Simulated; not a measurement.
# ZrC (Fm-3m): r²SCAN against PBEsol

```yaml
crystal:
  lattice:
    - [0.00000, 2.35591, 2.35591]
    - [2.35591, 0.00000, 2.35591]
    - [2.35591, 2.35591, 0.00000]
  atoms:
    - { symbol: Zr, position: [0.50000, 0.50000, 0.50000] }
    - { symbol: C, position: [0.00000, 0.00000, 0.00000] }
```

This cell (13.08 Å³ an atom) was relaxed by PAW under r²SCAN, and each functional gets its own cell relaxed so. Quantity: elastic moduli (Hill averages, relaxed ions; θ_D from sound speeds over directions).

Runs: (1) r²SCAN, all-electron LAPW, scalar-relativistic; k mesh 16×16×16, strains of ±0.005, Fermi-Dirac smearing of 0.100 eV, basis error target 1 meV/atom. (2) PBEsol, all-electron LAPW, scalar-relativistic; k mesh 18×18×18, strains of ±0.005, Fermi-Dirac smearing of 0.100 eV, basis error target 0.5 meV/atom.

Under r²SCAN: B = 230 GPa, G = 171 GPa, C11 = 471 GPa, C44 = 166 GPa, ν = 0.201, θ_D = 714 K.

Q: Which way does PBEsol move the volume, and by how much?

A: a = 4.669 Å, 12.73 Å³ an atom: 2.7 % smaller.

Q: What does PBEsol give for these quantities?

A: 

| quantity | r²SCAN | PBEsol | change |
| --- | --- | --- | --- |
| B | 230 GPa | 236 GPa | +3 % |
| G | 171 GPa | 170 GPa | under 1 % |
| C11 | 471 GPa | 496 GPa | +5 % |
| C44 | 166 GPa | 156 GPa | -6 % |
| ν | 0.201 | 0.209 | +4 % |
| θ_D | 714 K | 708 K | under 1 % |

Limits of these numbers: responses of metals move with mesh and smearing.

Wall time of the runs with 2 atoms in the input: r2SCAN elastic-constant run, 5.4 min; PBEsol elastic-constant run, 6.4 min. They ran on one thread of Arm Neoverse V2. Launch command: `dft run input.yaml --threads 1 --pin off --max-ram 2560MiB --backend cpu --events-out ev --progress --plain --runs-dir out`. This isn't a like-for-like benchmark. The hosts were shared with other jobs. The program was a development build.
